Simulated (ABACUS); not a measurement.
# LiBi under changes of volume

One of the cells (23.816 Å³/atom); the others are scaled copies at fixed shape and fractional positions:

```
Bi Li
1.0
     3.32059    0.00000    0.00000
     0.00000    3.32059    0.00000
     0.00000    0.00000    4.31979
Bi Li
1 1
Direct
  0.00000 0.00000 0.00000
  0.50000 0.50000 0.50000
```

The cell comes from a database or a generator and needn't be the stable form of this composition.

| Item | Value |
| --- | --- |
| Program | ABACUS 3.10.1 |
| Functional | PBE |
| Potentials or basis | PseudoDojo NC SR 0.4.1 PBE standard |
| Cutoff | 1007 eV |
| Density cutoff | 4027 eV |
| Basis | plane waves |
| k mesh | 8 × 8 × 6 |
| Occupations | fermi-dirac, width 0.05 eV |
| Spin | no spin polarisation |

| volume (Å³/atom) | energy over the lowest point (meV/atom) | pressure (GPa) |
| --- | --- | --- |
| 22.387 | ? | ? |
| 22.863 | 9.02 | 2.4 |
| 23.339 | 3.43 | 1.4 |
| 23.816 | 0.52 | 0.6 |
| 24.292 | 0.00 | -0.2 |
| 24.768 | 1.64 | -0.9 |
| 25.245 | 5.23 | -1.5 |

Question: What does the run at 22.387 Å³/atom give?

Answer: Energy over the lowest point 17.58 meV/atom; pressure 3.4 GPa.

Worked out: A Birch-Murnaghan fit of order 3 (a polynomial in V^(-2/3)) to the other rows has its minimum at 24.16 Å³/atom with B0 = V·E''(V) = 38 GPa and B' = 4.4 at fixed shape and positions, which overstates the stiffness. It gives 17.57 meV/atom at 22.387 Å³/atom, against the run's 17.58, and -dE/dV = 3.4 GPa, against 3.4.

Energies are extrapolated to zero smearing.

Timing: 7 timed runs behind this (PBE equation of state; inputs of 2 atoms) took 7.5 to 7.9 s of wall time each (median 7.7 s), on 4 MPI ranks of Intel Xeon Platinum 8488C (Sapphire Rapids). Launch command: `OMP_NUM_THREADS=1 mpirun -np 4 abacus > log`. The hosts were shared with other jobs, which can slow a run.
